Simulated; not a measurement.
**V$_{2}$N: energy along a strain**

V$_{2}$N, P-31m, a = 4.901 Å, c = 4.536 Å. The structure is a Materials Project entry; whether it is the stable form wasn't checked. The program: PBE, PAW, 420 eV, Γ-centred 12×12×10 mesh on 9 atoms, Gaussian smearing 0.15 eV; no spin polarisation. Cell vectors (Å): 4.901 0.000 0.000; -2.450 4.244 0.000; 0.000 0.000 4.536. The cell is strained by x per cent times the pattern (0 0 0 0 0 1) in the order xx yy zz yz xz xy (engineering shears), with fractional coordinates held. y is the free energy over the start, V0 = 10.484 Å³/atom. Symmetry makes y even in x.

| x (%) | y (meV/atom) |
| --- | --- |
| -4.00 | ? |
| -2.00 | 2.04 |
| 0.00 | 0.00 |
| 1.00 | 0.51 |
| 3.00 | 4.58 |
| 3.50 | 6.24 |

Question: Fit y = c2 x² + c4 x⁴ to the other rows, get the stiffness along the pattern, and predict the missing energy.

Answer: Least squares on the rows shown. y = 0.5093 x² − 3.942×10⁻⁶ x⁴. The clamped-ion stiffness p·C·p = 2 × 5.093 eV × 160.2 / 10.484 Å³ = 156 GPa, which is C66 in these axes. At x = -4.00 the fit asked for gives 8.15 meV/atom. The run gave 8.15 meV/atom, the same to the digits shown.

Spin polarisation was left out, and a magnetic state may lie lower.

Cost: 6 runs of about 19 core-minutes in all, on Intel Xeon Processor @ 2.70GHz (shared hosts).